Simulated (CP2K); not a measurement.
# NiS (P6_3/mmc) in CP2K: a series of runs, part 2 of 2

CP2K 2026.2. Earlier steps stand in the parts before.

**4. Single point, rev-vdW-DF2, collinear spin, ferromagnetic start**

nis_scf.inp reads:

```
&GLOBAL
  PROJECT nis_scf
  RUN_TYPE ENERGY_FORCE
  PRINT_LEVEL LOW
&END GLOBAL
&FORCE_EVAL
  METHOD QS
  STRESS_TENSOR ANALYTICAL
  &DFT
    BASIS_SET_FILE_NAME BASIS_MOLOPT_UCL
    BASIS_SET_FILE_NAME BASIS_MOLOPT_UZH
    POTENTIAL_FILE_NAME GTH_POTENTIALS
    UKS T
    MULTIPLICITY 3
    &MGRID
      CUTOFF 1000
      REL_CUTOFF 60
      NGRIDS 4
    &END MGRID
    &QS
      METHOD GPW
      EPS_DEFAULT 1.0E-9
    &END QS
    &KPOINTS
      SCHEME MONKHORST-PACK 9 9 5
      GAMMA_CENTERED T
      SYMMETRY T
      SYMMETRY_BACKEND SPGLIB
    &END KPOINTS
    &SCF
      SCF_GUESS ATOMIC
      EPS_SCF 1.0E-6
      MAX_SCF 150
      ADDED_MOS 20 22
      CHOLESKY OFF
      EPS_EIGVAL 1.0E-7
      &DIAGONALIZATION ON
        ALGORITHM STANDARD
      &END DIAGONALIZATION
      &MIXING ON
        METHOD PULAY_MIXING
        ALPHA 0.4
        BETA 1.5
        NBUFFER 6
      &END MIXING
      &SMEAR ON
        METHOD FERMI_DIRAC
        ELECTRONIC_TEMPERATURE [K] 580.226
      &END SMEAR
    &END SCF
    &XC
      &XC_FUNCTIONAL
        &GGA_X_B86_R
        &END GGA_X_B86_R
        &LDA_C_PW
        &END LDA_C_PW
      &END XC_FUNCTIONAL
      &VDW_POTENTIAL
        POTENTIAL_TYPE NON_LOCAL
        &NON_LOCAL
          TYPE LMKLL
          KERNEL_FILE_NAME vdW_kernel_table.dat
          CUTOFF 300
        &END NON_LOCAL
      &END VDW_POTENTIAL
    &END XC
    &PRINT
      &KPOINTS ON
      &END KPOINTS
      &MULLIKEN ON
      &END MULLIKEN
      &MO ON
        ENERGIES T
        OCCUPATION_NUMBERS T
        &EACH
          QS_SCF 0
        &END EACH
        ADD_LAST NUMERIC
      &END MO
      &E_DENSITY_CUBE ON
        STRIDE 2
      &END E_DENSITY_CUBE
      &V_HARTREE_CUBE ON
        STRIDE 2
      &END V_HARTREE_CUBE
      &ELF_CUBE ON
        STRIDE 2
      &END ELF_CUBE
    &END PRINT
  &END DFT
  &SUBSYS
    &CELL
      A 3.4250000000 0.0000000000 0.0000000000
      B -1.7125000000 2.9661370080 0.0000000000
      C 0.0000000000 0.0000000000 5.3400000000
      PERIODIC XYZ
    &END CELL
    &COORD
      SCALED
      Ni  0.0000000000 0.0000000000 0.5000000000
      Ni  0.0000000000 0.0000000000 0.0000000000
      S   0.6666666667 0.3333333333 0.7500000000
      S   0.3333333333 0.6666666667 0.2500000000
    &END COORD
    &KIND Ni
      BASIS_SET TZVP-MOLOPT-SR-GTH-q18
      POTENTIAL GTH-PBE-q18
      MAGNETIZATION 1.0
    &END KIND
    &KIND S
      BASIS_SET TZVP-MOLOPT-PBE-GTH-q6
      POTENTIAL GTH-PBE-q6
      POTENTIAL_FILE_NAME POTENTIAL_UZH
    &END KIND
    &PRINT
      &ATOMIC_COORDINATES ON
      &END ATOMIC_COORDINATES
      &CELL ON
      &END CELL
      &SYMMETRY ON
      &END SYMMETRY
    &END PRINT
  &END SUBSYS
  &PRINT
    &FORCES ON
    &END FORCES
    &STRESS_TENSOR ON
    &END STRESS_TENSOR
  &END PRINT
&END FORCE_EVAL
```

Potentials or basis: GTH_POTENTIALS Ni GTH-PBE-q18; POTENTIAL_UZH S GTH-PBE-q6; TZVP-MOLOPT-SR-GTH, TZVP-MOLOPT-PBE-GTH basis.

Launch:

```
$ OMP_NUM_THREADS=1 cp2k.psmp -i nis_scf.inp -o nis_scf.out
```

nis_scf.out:

```text

 CP2K| version string:                                       CP2K version 2026.2
 CP2K| Input file name                                               nis_scf.inp

 GLOBAL| Force Environment number                                              1
 GLOBAL| Basis set file name                                    BASIS_MOLOPT_UCL
 GLOBAL| Potential file name                                      GTH_POTENTIALS
 GLOBAL| MM Potential file name                                     MM_POTENTIAL
 GLOBAL| Coordinate file name                                      __STD_INPUT__
 GLOBAL| Method name                                                        CP2K
 GLOBAL| Project name                                                    nis_scf
 GLOBAL| Run type                                                   ENERGY_FORCE
 GLOBAL| FFT library                                                       FFTW3
[... 8 lines left out ...]
 GLOBAL| CPU model name                                                  UNKNOWN

 CELL| Volume [angstrom^3]:                                            54.249163
 CELL| Vector a [angstrom]:       3.425     0.000     0.000   |a| =     3.425000
 CELL| Vector b [angstrom]:      -1.713     2.966     0.000   |b| =     3.425000
 CELL| Vector c [angstrom]:       0.000     0.000     5.340   |c| =     5.340000
[... 928 lines left out ...]

 ELF is written in Cube    file format to the file:

 nis_scf-ELF_S2-1_0.cube

 ENERGY| Total FORCE_EVAL ( QS ) energy [hartree]           -359.090720699109170

 FORCES| Atomic forces [hartree/bohr]
 FORCES|   Atom     x               y               z               |f|
 FORCES|      1  3.95355991E-11 -1.87082739E-11 -8.75321958E-09   8.75332885E-09
 FORCES|      2 -3.07974066E-11  2.35793307E-11 -3.69534161E-09   3.69554516E-09
 FORCES|      3  2.72221832E-05 -1.58391939E-05 -1.92567814E-07   3.14954664E-05
 FORCES|      4 -2.72221892E-05  1.58391869E-05  2.10037621E-07   3.14955798E-05
 FORCES| Sum     2.70613210E-12 -2.07614906E-12  5.02124552E-09
 FORCES| Total atomic force                                       5.02124667E-09

 STRESS| Analytical stress tensor [bar]
 STRESS|                        x                   y                   z
 STRESS|      x       -1.78749318341E+04   2.88147250479E+02   6.67829730814E-01
 STRESS|      y        2.88147250479E+02  -1.75472068180E+04   4.29071603711E-01
 STRESS|      z        6.67829730814E-01   4.29071603711E-01  -5.46936706004E+04
 STRESS| 1/3 Trace                                            -3.00386030842E+04
 STRESS| Determinant                                          -1.71504089668E+13

 STRESS| Eigenvectors and eigenvalues of the analytical stress tensor [bar]
 STRESS|                        1                   2                   3
 STRESS| Eigenvalues  -5.46936706174E+04  -1.80425504826E+04  -1.73795881526E+04
 STRESS|      x          -0.000018049009      0.864388305084      0.502824877774
 STRESS|      y          -0.000011410799     -0.502824878001      0.864388305065
 STRESS|      z           0.999999999772      0.000009863719      0.000018938852
```

Results:

- Free energy: -9771.3554 eV
- Pressure: -3.0 GPa
- Net moment: 0.00 μB per cell
- Absolute moment: 0.00 μB per cell
- Mulliken charges: Ni -0.30; S +0.30 e

Stress tensor (GPa, compression positive):
```
-1.79  0.03  0.00
 0.03 -1.75  0.00
 0.00  0.00 -5.47
```

Caveat: Mulliken charges move with the basis; the potentials were made for another functional, which shifts forces and pressure; the basis of atomic orbitals isn't converged, which shifts pressures, moduli and gaps.

**5. The runs side by side**

| level | cutoff of the non-local correlation (Ry) | pressure (GPa) | moment (μB) |
| --- | --- | --- | --- |
| OLYP | - | -1.7 | 0.00 |
| RPBE | - | 2.2 | 0.00 |
| rev-vdW-DF2 | 300 | -3.0 | 0.00 |

Alike in all rows: task single point; potentials or basis GTH_POTENTIALS Ni GTH-PBE-q18; POTENTIAL_UZH S GTH-PBE-q6; TZVP-MOLOPT-SR-GTH, TZVP-MOLOPT-PBE-GTH basis; spin collinear, ferromagnetic start; cell as given; k mesh 9 × 9 × 5; smearing fermi-dirac 0.05 eV.

Caveats: the potentials were made for another functional, which shifts forces and pressure; the basis of atomic orbitals isn't converged, which shifts pressures, moduli and gaps.

Total energies depend on the potentials used, so only differences within one code and one set of settings carry meaning.
